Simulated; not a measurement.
Epitaxial strain in Zr2Ga: moduli and critical thickness

Level of theory: DFT PBEsol, scalar-relativistic, plane waves, PAW. Settings: 420 eV cutoff, 6×6×8 k-mesh, Gaussian smearing of 0.10 eV, no spin polarisation.

The relaxed crystal:

```xyz
12
Lattice="6.6252 0.0000 0.0000 0.0000 6.6252 0.0000 0.0000 0.0000 5.3879" Properties=species:S:1:pos:R:3 pbc="T T T"
Zr    1.0154    4.3280    0.0000
Zr    5.6098    4.3280    2.6939
Zr    5.6098    2.2972    0.0000
Zr    1.0154    2.2972    2.6939
Zr    4.3280    1.0154    2.6939
Zr    2.2972    1.0154    0.0000
Zr    2.2972    5.6098    2.6939
Zr    4.3280    5.6098    0.0000
Ga    0.0000    0.0000    1.3470
Ga    0.0000    0.0000    4.0409
Ga    3.3126    3.3126    4.0409
Ga    3.3126    3.3126    1.3470
```

The a-b plane is strained alike in both directions, as on a substrate, while c and the atoms relax within the symmetry that the strain leaves. Stress is positive in compression; energies are free energies at the smearing used, per atom. In a metal the modulus and the response of c depend on the k mesh and the smearing, and in simple metals such as Al they can be off by tens of per cent.

```json
{"strain (%)": "-3.0", "c (Å)": "5.5509", "σ in plane (GPa)": "5.55", "ΔE (meV/atom)": "20.06"}
{"strain (%)": "-1.5", "c (Å)": "5.4669", "σ in plane (GPa)": "2.67", "ΔE (meV/atom)": "5.20"}
{"strain (%)": "+0.0", "c (Å)": "5.3879", "σ in plane (GPa)": "0.04", "ΔE (meV/atom)": "0.00"}
{"strain (%)": "+1.5", "c (Å)": "5.2939", "σ in plane (GPa)": "-2.07", "ΔE (meV/atom)": "3.72"}
```

Q: Get the biaxial modulus twice, from the stresses and from the energies of the innermost pair.

A: From stress: M = −Δσ/Δε = (2.67 − (-2.07)) / 0.030 = 158 GPa. Two in-plane directions each store σε/2, so the energy density is Mε²: M = (mean ΔE)/(V ε²) = 4.46 meV / (19.708 Å³ × 0.015²) × 0.16022 GPa Å³/meV = 161 GPa. The two agree.

Q: How does c respond, and up to what thickness can a film with 1 % or 2 % misfit stay coherent on a thick substrate?

A: c answers with ε_c = −1.07 ε. In an isotropic solid that ratio is 2ν/(1 − ν), so ν = r/(2 + r) = 0.35. A film of thickness h stores Mε²h per area, 15.8 mJ/m² per nm at 1 %. The Matthews–Blakeslee balance for pure edge misfit dislocations, h = b/(8πf(1 + ν)) × (ln(h/b) + 1), with b taken as the in-plane vector a = 6.63 Å, solved by iteration, gives 6.4 nm at f = 1 % and 2.1 nm at 2 %. This is an isotropic estimate in which the moduli cancel; the real Burgers vector, glide system, anisotropy and slow kinetics can shift it by a factor of a few, mostly upward.

Wall-clock times with 12 atoms in the input, where recorded: PBEsol single point, 69 s; PBEsol cell relaxation (3 runs), 3.9 to 5.3 min each. They ran on one thread of Arm Neoverse V2. Launch command: `dft run input.yaml --threads 1 --pin off --max-ram 2560MiB --backend cpu --events-out ev --progress --plain --runs-dir out`. Each time covers all that its run computed. The hosts were shared with other jobs. The program was a development build.
